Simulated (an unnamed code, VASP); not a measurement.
## Two plane-wave programs on GaSb

```
Ga Sb
1.0
     4.17440    0.00000    0.00000
    -2.08720    3.61514    0.00000
     0.00000    0.00000    7.31971
Ga Sb
2 2
Direct
  0.66667 0.33333 0.50489
  0.33333 0.66667 0.00489
  0.66667 0.33333 0.87001
  0.33333 0.66667 0.37001
```

Alike in both runs: task single point; functional PBE; k mesh 12 × 12 × 6; occupations gaussian, width 0.1 eV; no spin polarisation.

|  | VASP | unnamed code |
| --- | --- | --- |
| version | VASP 6.6.1 | unnamed code |
| potentials or method | VASP PAW PBE potentials, release 64 (Ga_d, Sb) | scalar-relativistic, plane waves, PAW |
| plane-wave cutoff (eV) | 520 | 420 |
| valence electrons in the cell | 36 | 56 |

```csv
,VASP,unnamed code,unnamed code less VASP
gap on the k mesh at the Fermi level (eV),none,none,-
pressure (GPa),4.5,4.4,-0.09
largest component of the traceless stress (GPa),3.90,3.90,+0.007
rms of the force components (eV/Å),0.016,0.016,-0.0008
```

Atom by atom the forces differ by 0.001 eV/Å (rms over components). A gap of «none» marks a metal or a gap that the smearing closes. The two sets of potentials don't hold the same shells in valence.

Spin-orbit coupling is left out, which matters for the levels of Sb.

Run times:

|  | VASP | unnamed code |
| --- | --- | --- |
| wall time | not given | 63 s |
| run on | 1 core | 1 thread |
| processor | Intel Xeon Platinum 8488C (Sapphire Rapids) | not recorded |
| launch command | `mpirun -np 1 vasp_std > vasp.out` | `dft run input.yaml --threads 1 --pin off --max-ram 1331MiB --backend cpu --events-out ev --progress --plain --runs-dir out` |

Each time is that of a single run on a shared host, so it is rough. A run may also have computed things that aren't shown. The unnamed code was a development build. These times show the scale of the cost.
